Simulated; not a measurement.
# LiO: the cell at several levels of theory

One table from this session's results is given with a row withheld; the runs are named, their logs left out.

Code: an electronic-structure code. PAW datasets, plane waves, zero pressure. Computed at 0 K without zero-point motion; spin polarisation is off.

**The structure to begin with**

The symmetry is P6_3/mmc (No. 194, hexagonal); conventional cell a = 3.103 Å, c = 7.570 Å, 7.89 Å³ an atom. Li has 6 O at 2.12 Å; Li has 6 O at 1.95 Å; O has 1 O at 1.54 Å and 6 Li at 1.95–2.12 Å.

As a file:

```
Li O
1.0
     3.10263    0.00000    0.00000
    -1.55132    2.68696    0.00000
     0.00000    0.00000    7.56993
Li O
4 4
Direct
  0.00000 0.00000 0.00000
  0.00000 0.00000 0.50000
  0.33333 0.66667 0.25000
  0.66667 0.33333 0.75000
  0.33333 0.66667 0.64857
  0.66667 0.33333 0.14857
  0.66667 0.33333 0.35143
  0.33333 0.66667 0.85143
```

The first run:

input.yaml

```yaml
crystal:
  lattice:
    - [3.1026343295, 0.0, 0.0]
    - [-1.5513171647, 2.686960148, 0.0]
    - [0.0, 0.0, 7.56992946]
  atoms:
    - { symbol: Li, position: [0.0, 0.0, 0.0] }
    - { symbol: Li, position: [0.0, 0.0, 0.5] }
    - { symbol: Li, position: [0.33333333, 0.66666667, 0.25] }
    - { symbol: Li, position: [0.66666667, 0.33333333, 0.75] }
    - { symbol: O, position: [0.33333333, 0.66666667, 0.64856887] }
    - { symbol: O, position: [0.66666667, 0.33333333, 0.14856887] }
    - { symbol: O, position: [0.66666667, 0.33333333, 0.35143113] }
    - { symbol: O, position: [0.33333333, 0.66666667, 0.85143113] }
kpoints:
  mp_grid: { grid: [12, 12, 4] }
hamiltonian:
  xc: pbe
scf:
  occupations: { method: fermi_dirac, width: 0.02 }
relax:
  f_tol: 0.005
  cell: {}
```

Command:

```
dft run input.yaml --threads 4 --pin off --max-ram 7372MiB --backend cpu --events-out ev --progress --plain --runs-dir out
```

Among the steps run: Relaxation with PBE; r2SCAN: cell and atoms; Relaxing with PBEsol; Relaxing with LDA.

One of the session's tables, all rows but one given; the rest of the session is left out.

| level | a (Å) | c (Å) | volume (Å³/atom) |
| --- | --- | --- | --- |
| PBE | 3.160 | 7.690 | 8.315 |
| r2SCAN | ? | ? | ? |
| PBEsol | 3.123 | 7.565 | 7.989 |
| LDA | 3.060 | 7.411 | 7.511 |

**Question.** Estimate the row for r2SCAN.

As computed: a (Å): 3.112; c (Å): 7.595; volume (Å³/atom): 7.962. In the column «a (Å)» it lies between LDA (3.060) and PBEsol (3.123).

What this shows: The first relaxation changed the volume by +5.4 % from the start. The volume runs from LDA (least) to PBE (most), a spread of 10.7 %, or 3.4 % in length if all axes shared it alike.

Wall-clock times with 8 atoms in the input: PBEsol relaxation, 10 s; PBE relaxation, 11 s; LDA relaxation, 12 s; r2SCAN relaxation, 16 s. They ran on 4 threads of Intel Xeon Platinum 8488C (Sapphire Rapids). Each time covers all that its run computed. The hosts were shared, and the program was a development build.
